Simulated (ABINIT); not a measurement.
# BaZn2P2 (I4/mmm) in ABINIT: reference runs

Reference runs on BaZn2P2: the cell as given.

Program: ABINIT 10.8.3 (patched build). These are calculated values, not measurements. Logs are shortened: lines on timing, memory, paths and dates and some standing lists are left out, and cuts for length are marked. The log counts tension as positive stress, the text compression.

### Step 1. The crystal as given

The structure is tetragonal, space group I4/mmm (No. 139). The conventional cell has a = 4.019 Å, b = 4.019 Å, c = 13.228 Å, α = 90.00°, β = 90.00°, γ = 90.00°. Ba (site symmetry 4/mmm) has 8 P at 3.39 Å and 8 Zn at 3.87 Å as nearest neighbours. Around Zn (site symmetry -4m2) lie 4 P at 2.49 Å and 4 Zn at 2.84 Å. P (site symmetry 4mm) is surrounded by 4 Zn at 2.49 Å.

### Step 2. Single point, PBE

Input file run.abi:

```
pp_dirpath "./"
pseudos "Ba.GGA_PBE-JTH.xml, Zn.GGA_PBE-JTH.xml, P.GGA_PBE-JTH.xml"

acell 3*1.0 Angstrom
rprim
    -2.0095000000     2.0095000000     6.6140000000
     2.0095000000    -2.0095000000     6.6140000000
     2.0095000000     2.0095000000    -6.6140000000
ntypat 3
znucl 56 30 15
natom 5
typat 1 2 2 3 3
xcart
     0.0000000000     0.0000000000     0.0000000000
     3.7974046474     0.0000000000     6.2493242941
     0.0000000000     3.7974046474     6.2493242941
     0.0000000000     0.0000000000    15.9807720850
     0.0000000000     0.0000000000     9.0165250916

ecut 22.0
pawecutdg 44.0

kptopt 1
ngkpt 9 9 9
nshiftk 1
shiftk 0.0 0.0 0.0

ixc 11

nband 27
occopt 3
tsmear 0.05 eV

nstep 100
tolvrs 1.0e-9

iomode 3
prtwf 0
prtden 0
prteig 0
prtebands 0
```

Potentials or basis: JTH PAW PBE v2.0.

Command:

```sh
$ abinit run.abi > log 2>&1
```

run.abo:

```text
.Version 10.8.3 of ABINIT
 Symmetries : space group I4/m m m (#139); Bravais tI (body-center tetrag.)
================================================================================
 Values of the parameters that define the memory need of the present run
     intxc =       0    ionmov =       0      iscf =      17    lmnmax =      18
     lnmax =       6     mgfft =      60  mpssoang =       3    mqgrid =    3001
     natom =       5  nloc_mem =       2    nspden =       1   nspinor =       1
    nsppol =       1      nsym =      16    n1xccc =       1    ntypat =       3
    occopt =       3   xclevel =       2
       mpw =        3582          nfft =      216000          nkpt =          75
 PAW method is used; the additional fine FFT grid is defined by:
   mgfftf=        90    nfftf =    729000
================================================================================
================================================================================

--------------------------------------------------------------------------------
------------- Echo of variables that govern the present computation ------------
--------------------------------------------------------------------------------
 -outvars: echo values of preprocessed input variables --------
            acell      1.8897261259E+00  1.8897261259E+00  1.8897261259E+00 Bohr
              amu      1.37327000E+02  6.53900000E+01  3.09737620E+01
             ecut      2.20000000E+01 Hartree
                       outvar_i_n : Printing only first  50 k-points.
              ixc          11
                       outvar_i_n : Printing only first  50 k-points.
         kptrlatt        9    0    0      0    9    0      0    0    9
          kptrlen      6.83532837E+01
            natom           5
            nband          27
            ngfft          60      60      60
          ngfftdg          90      90      90
             nkpt          75
            nstep         100
             nsym          16
           ntypat           3
                       prtocc : prtvol=0, do not print more k-points.
           occopt           3
        pawecutdg      4.40000000E+01 Hartree
         pawxcdev           0
           prtden           0
        prtebands           0
           prteig           0
            prtwf           0
            rprim     -2.0095000000E+00  2.0095000000E+00  6.6140000000E+00
                       2.0095000000E+00 -2.0095000000E+00  6.6140000000E+00
                       2.0095000000E+00  2.0095000000E+00 -6.6140000000E+00
          spgroup         139
           tolvrs      1.00000000E-09
           tsmear      1.83746611E-03 Hartree
            typat      1  2  2  3  3
           useylm           1
                       outvars : Printing only first  50 k-points.
           xangst      0.0000000000E+00  0.0000000000E+00  0.0000000000E+00
                       2.0095000000E+00  2.3500188930E-16  3.3070000000E+00
                       1.1750094465E-16  2.0095000000E+00  3.3070000000E+00
                      -8.1686229334E-17  8.1686229334E-17  8.4566603988E+00
                      -4.7717287819E-17  4.7717287819E-17  4.7713396012E+00
            xcart      0.0000000000E+00  0.0000000000E+00  0.0000000000E+00
                       3.7974046500E+00  4.4408920985E-16  6.2493242984E+00
                       2.2204460493E-16  3.7974046500E+00  6.2493242984E+00
                      -1.5436460170E-16  1.5436460170E-16  1.5980772093E+01
                      -9.0172605449E-17  9.0172605449E-17  9.0165251001E+00
             xred      0.0000000000E+00  0.0000000000E+00  0.0000000000E+00
                       2.5000000000E-01  7.5000000000E-01  5.0000000000E-01
                       7.5000000000E-01  2.5000000000E-01  5.0000000000E-01
                       6.3929999991E-01  6.3929999991E-01  0.0000000000E+00
                       3.6070000009E-01  3.6070000009E-01  0.0000000000E+00
            znucl       56.00000   30.00000   15.00000

================================================================================

 chkinp: Checking input parameters for consistency.

================================================================================
== DATASET  1 ==================================================================

--- !DatasetInfo
iteration_state: {dtset: 1, }
dimensions: {natom: 5, nkpt: 75, mband: 27, nsppol: 1, nspinor: 1, nspden: 1, mpw: 3582, }
cutoff_energies: {ecut:  22.0, pawecutdg:  44.0, }
electrons: {nelect:   4.40000000E+01, charge:   0.00000000E+00, occopt:   3.00000000E+00, tsmear:   1.83746611E-03, }
meta: {optdriver: 0, ionmov: 0, optcell: 0, iscf: 17, paral_kgb: 0, }
...
[... 136 lines left out ...]
 Atom  Sphere_radius  Integrated_density
    1        2.31519          6.49596441
    2        2.30770         10.77368880
    3        2.30770         10.77368880
    4        1.60765          1.56817648
    5        1.60765          1.56817648

================================================================================

 ----iterations are completed or convergence reached----

 Mean square residual over all n,k,spin=   51.101E-08; max=  43.227E-05
 reduced coordinates (array xred) for    5 atoms
       0.000000000000      0.000000000000      0.000000000000
       0.250000000000      0.750000000000      0.500000000000
       0.750000000000      0.250000000000      0.500000000000
       0.639299999906      0.639299999906      0.000000000000
       0.360700000094      0.360700000094      0.000000000000
 rms dE/dt=  7.5373E-03; max dE/dt=  1.1917E-02; dE/dt below (all hartree)
    1       0.000000000000      0.000000000000      0.000000000000
    2       0.000000000000     -0.000000000000     -0.000000000000
    3       0.000000000000      0.000000000000     -0.000000000000
    4      -0.011917497464     -0.011917497464      0.011917497464
    5       0.011917497464      0.011917497464     -0.011917497464

 cartesian coordinates (angstrom) at end:
    1      0.00000000000000     0.00000000000000     0.00000000000000
    2      2.00950000000000     0.00000000000000     3.30700000000000
    3      0.00000000000000     2.00950000000000     3.30700000000000
    4     -0.00000000000000     0.00000000000000     8.45666039875342
    5     -0.00000000000000     0.00000000000000     4.77133960124657

 cartesian forces (hartree/bohr) at end:
    1     -0.00000000000000    -0.00000000000000    -0.00000000000000
    2     -0.00000000000000    -0.00000000000000    -0.00000000000000
    3     -0.00000000000000    -0.00000000000000    -0.00000000000000
    4      0.00000000000000    -0.00000000000000     0.00095350288248
    5      0.00000000000000     0.00000000000000    -0.00095350288248
 frms,max,avg= 3.4817002E-04 9.5350288E-04   0.000E+00  0.000E+00  0.000E+00 h/b

 cartesian forces (eV/Angstrom) at end:
    1     -0.00000000000000    -0.00000000000000    -0.00000000000000
    2     -0.00000000000000    -0.00000000000000    -0.00000000000000
    3     -0.00000000000000    -0.00000000000000    -0.00000000000000
    4      0.00000000000000    -0.00000000000000     0.04903108959477
    5      0.00000000000000     0.00000000000000    -0.04903108959477
 frms,max,avg= 1.7903623E-02 4.9031090E-02   0.000E+00  0.000E+00  0.000E+00 e/A
 length scales=  1.889726125908  1.889726125908  1.889726125908 bohr
              =  1.000000000000  1.000000000000  1.000000000000 angstroms
 Fermi (or HOMO) energy (hartree) =   0.25031   Average Vxc (hartree)=  -0.36451
 Eigenvalues (hartree) for nkpt=  75  k points:
 kpt#   1, nband= 27, wtk=  0.00137, kpt=  0.0000  0.0000  0.0000 (reduced coord)
  -0.78393   -0.24920   -0.23068   -0.23068   -0.18040   -0.11364   -0.03001   -0.02767
  -0.02515   -0.02515   -0.01336   -0.00966   -0.00966   -0.00673   -0.00287    0.00582
   0.07261    0.15678    0.15678    0.24444    0.24444    0.25427    0.26474    0.28589
   0.32149    0.34031    0.35681
      occupation numbers for kpt#   1
   2.00000    2.00000    2.00000    2.00000    2.00000    2.00000    2.00000    2.00000
   2.00000    2.00000    2.00000    2.00000    2.00000    2.00000    2.00000    2.00000
   2.00000    2.00000    2.00000    1.92094    1.92094    0.20761    0.00078    0.00000
   0.00000    0.00000    0.00000
 prteigrs : prtvol=0 or 1, do not print more k-points.

--- !EnergyTerms
iteration_state     : {dtset: 1, }
comment             : Components of total free energy in Hartree
kinetic             :  2.71727719329812E+01
hartree             :  5.26494125538875E+01
xc                  : -1.76464639592009E+01
Ewald energy        : -1.02538895479602E+02
psp_core            :  4.82555150178842E+00
local_psp           : -1.69252522931399E+02
PAW spherical_terms :  3.68831296672184E+01
internal            : -1.67907016714327E+02
'-kT*entropy'       : -5.36790359323321E-05
total_energy        : -1.67907070393363E+02
total_energy_eV     : -4.56898414590492E+03
...

--- !EnergyTermsDC
iteration_state     : {dtset: 1, }
comment             : '"Double-counting" decomposition of free energy'
band_energy         : -2.03866215317473E+00
Ewald energy        : -1.02538895479602E+02
psp_core            :  4.82555150178842E+00
xc_dc               : -5.29382242963291E+01
PAW spherical_terms : -1.52167937125323E+01
internal            : -1.67907024139850E+02
'-kT*entropy'       : -5.36790359323321E-05
total_energy_dc     : -1.67907077818886E+02
total_energy_dc_eV  : -4.56898434796369E+03
...

--- !EnergyTermsWithPAWCore
iteration_state     : {dtset: 1, }
comment             : 'Components of total free energy, including PAW core contributions'
Total energy        : -1.24120727206032E+04
Total energy DC     : -1.24120727280288E+04
Total energy (eV)   : -3.37749704913539E+05
Total energy DC (eV): -3.37749705115598E+05
...

 Cartesian components of stress tensor (hartree/bohr^3)
  sigma(1 1)= -2.28986259E-05  sigma(3 2)=  0.00000000E+00
  sigma(2 2)= -2.28986259E-05  sigma(3 1)=  0.00000000E+00
  sigma(3 3)= -1.75675299E-05  sigma(2 1)=  0.00000000E+00

-Cartesian components of stress tensor (GPa)         [Pressure=  6.2142E-01 GPa]
- sigma(1 1)= -6.73700833E-01  sigma(3 2)=  0.00000000E+00
- sigma(2 2)= -6.73700833E-01  sigma(3 1)=  0.00000000E+00
- sigma(3 3)= -5.16854575E-01  sigma(2 1)=  0.00000000E+00

== END DATASET(S) ==============================================================
================================================================================

 -outvars: echo values of variables after computation  --------
            acell      1.8897261259E+00  1.8897261259E+00  1.8897261259E+00 Bohr
           etotal     -1.6790707782E+02
            fcart     -8.9049904769E-20 -8.9049904769E-20 -2.1684043450E-20
                      -8.9049904767E-20 -8.9049904768E-20 -2.1684043450E-20
                      -8.9049904770E-20 -8.9049904769E-20 -2.1684043450E-20
                       1.4186068494E-19 -7.4979749561E-20  9.5350288248E-04
                       1.2528902937E-19  3.4212946387E-19 -9.5350288248E-04
            rprim     -2.0095000000E+00  2.0095000000E+00  6.6140000000E+00
                       2.0095000000E+00 -2.0095000000E+00  6.6140000000E+00
                       2.0095000000E+00  2.0095000000E+00 -6.6140000000E+00
           strten     -2.2898625870E-05 -2.2898625870E-05 -1.7567529924E-05
                       0.0000000000E+00  0.0000000000E+00  0.0000000000E+00
           xangst      0.0000000000E+00  0.0000000000E+00  0.0000000000E+00
                       2.0095000000E+00  2.3500188930E-16  3.3070000000E+00
                       1.1750094465E-16  2.0095000000E+00  3.3070000000E+00
                      -8.1686229334E-17  8.1686229334E-17  8.4566603988E+00
                      -4.7717287819E-17  4.7717287819E-17  4.7713396012E+00
             xred      0.0000000000E+00  0.0000000000E+00  0.0000000000E+00
                       2.5000000000E-01  7.5000000000E-01  5.0000000000E-01
                       7.5000000000E-01  2.5000000000E-01  5.0000000000E-01
                       6.3929999991E-01  6.3929999991E-01  0.0000000000E+00
                       3.6070000009E-01  3.6070000009E-01  0.0000000000E+00
 Calculation completed.
```

It took 21 min on 1 thread of Arm Neoverse V1, shared host; peak memory 0.54 GiB.

What came out:

```yaml
Free_energy: -4568.9843 eV
Pressure: 0.6 GPa
Largest_force: 0.049 eV/Å
Band_gap_on_the_k_mesh: none (metal or under the smearing width)
Valence_electrons_inside_the_program's_atomic_spheres: Ba 6.50; Zn 10.77; P 1.57
```

Forces in eV/Å, atoms in the order of the input:
```
Ba   0.000  0.000  0.000
Zn   0.000  0.000  0.000
Zn   0.000  0.000  0.000
P    0.000  0.000  0.049
P    0.000  0.000 -0.049
```

Stress tensor (GPa, compression positive):
```
0.67 0.00 0.00
0.00 0.67 0.00
0.00 0.00 0.52
```

Levels at points of the mesh, in eV from the Fermi level:
| k point | band 20 | band 21 | band 22 | band 23 | band 24 | band 25 |
| --- | --- | --- | --- | --- | --- | --- |
| (0.00, 0.00, 0.00) | -0.16 | -0.16 | 0.11 | 0.39 | 0.97 | 1.94 |

Caveat: this set's barium file shifts pressures by 1.5 GPa and gaps by 0.1 eV against other sets. The run has no spin-orbit coupling, so splittings on Ba are missing.

(Part 1 of 2 ends here.)
